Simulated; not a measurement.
# How much do the gradients of K2H6PbO6 depend on the method?

Cell: a Materials Project structure (computed, not necessarily an observed phase).

```yaml
crystal:
  lattice:
    - [3.35958, 1.93966, 4.41645]
    - [-3.35958, 1.93966, 4.41645]
    - [0.00000, -3.87931, 4.41645]
  atoms:
    - { symbol: K, position: [0.71442, 0.71442, 0.71442] }
    - { symbol: K, position: [0.28558, 0.28558, 0.28558] }
    - { symbol: H, position: [0.20234, 0.64663, 0.74329] }
    - { symbol: H, position: [0.74329, 0.20234, 0.64663] }
    - { symbol: H, position: [0.64663, 0.74329, 0.20234] }
    - { symbol: H, position: [0.79766, 0.35336, 0.25671] }
    - { symbol: H, position: [0.25671, 0.79766, 0.35336] }
    - { symbol: H, position: [0.35336, 0.25671, 0.79766] }
    - { symbol: Pb, position: [0.00000, 0.00000, 0.00000] }
    - { symbol: O, position: [0.21125, 0.82380, 0.68332] }
    - { symbol: O, position: [0.68332, 0.21125, 0.82380] }
    - { symbol: O, position: [0.82380, 0.68332, 0.21125] }
    - { symbol: O, position: [0.78875, 0.17620, 0.31667] }
    - { symbol: O, position: [0.31667, 0.78875, 0.17620] }
    - { symbol: O, position: [0.17620, 0.31667, 0.78875] }
```

Atoms are numbered from 1 in the order listed; like atoms form one site, named after its first atom.

First run. All values are calculated (DFT, PBE, plane waves and PAW, scalar-relativistic, 420 eV cutoff, Γ-centred 4×4×4 k-points, Fermi–Dirac smearing 0.02 eV), not measured.

| site | atom | V_zz (10²¹ V/m²) | η |
| --- | --- | --- | --- |
| K | 1 | -0.44 | 0.00 |
| H | 3 | 3.43 | 0.06 |
| Pb | 9 | -4.04 | 0.00 |
| O | 10 | -11.06 | 0.80 |

Second run. The same atoms and settings, except that spin–orbit coupling is included (fully relativistic PAW files).

Problem. What does the second run give?

Solution. 

```
site  atom    V_zz     η  change of V_zz
   K     1   -0.44  0.00            0.00
   H     3    3.43  0.06            0.00
  Pb     9   -4.21  0.00           -0.17
   O    10  -11.14  0.79           -0.08
```

The largest change of V_zz is on Pb, from -4.04 to -4.21. In per cent, |V_zz| changes by 0 on H, +4 on Pb, +1 on O (all sites that start above 0.5).

Time and hardware: of two timed runs behind this (inputs of 15 atoms), the shorter took 6.8 s of wall time and the longer 44 s, on one thread of Intel Xeon 6975P-C (Granite Rapids). Launch command: `dft run input.yaml --threads 1 --pin off --max-ram 2560MiB --backend cpu --events-out ev --progress --plain --runs-dir out`. The hosts were shared with other jobs. The program was a development build.
